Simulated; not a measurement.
The system is YbP.

```
Yb P
1.0
     0.00000    2.77575    2.77575
     2.77575    0.00000    2.77575
     2.77575    2.77575    0.00000
Yb P
1 1
Direct
  0.50000 0.50000 0.50000
  0.00000 0.00000 0.00000
```

* Program: an electronic-structure code
* Task: relaxation of cell and atoms
* Functional: B3LYP
* Potentials or basis: built-in PAW
* Cutoff: 420 eV (not typed: the program's choice for these potentials)
* k mesh: 4 × 4 × 4
* Occupations: fermi-dirac, width 0.05 eV
* Spin: collinear spin, ferromagnetic start
* Starting moments: [1.0, 0.0] μB

At the start: volume 21.39 Å³/atom.

Where does the relaxation end?

It ends after 7 steps and the volume is 24.00 Å³/atom (+12.2 %); space group Fm-3m (No. 225, to 0.05 Å); moment 0.16 μB per cell.

Step by step:
```
step  energy change (eV)  largest force (eV/Å)  volume (Å³)
   1              0.0000                0.0000        42.77
   2             -0.1146                0.0000        49.34
   3             -0.1214                0.0000        48.19
   4             -0.1217                0.0000        47.95
   5             -0.1238                0.0000        47.95
   6             -0.1238                0.0000        48.00
   7             -0.1238                0.0000        48.00
```

Final structure:
```
Yb P
1.0
     0.00000    2.88455    2.88455
     2.88455    0.00000    2.88455
     2.88455    2.88455    0.00000
Yb P
1 1
Direct
  0.50000 0.50000 0.50000
  0.00000 0.00000 0.00000
```

Caveat: the k mesh is coarse (spacing up to 0.49 Å⁻¹), so the values aren't converged, least of all with exact exchange; the magnetic or orbital state may not be the lowest; the plane-wave basis is chosen anew once the cell has moved, so the energies of steps on either side of that aren't comparable; the volume moved by +12 % from the deposited cell, more than functionals usually miss; the PAW data sets come from PBE, with cores solved anew for the run's functional, which leaves a small shift of forces and pressure.

Run time: the B3LYP cell relaxation behind this (2 atoms in its input) needed 2.4 min of wall time on 2 threads of Arm Neoverse V1, with a peak memory of 0.73 GiB. Command: `dft run input.yaml --threads 2 --pin off --max-ram 5632MiB --backend cpu --events-out ev --progress --plain --runs-dir out`. The host was shared, and the program was a development build.
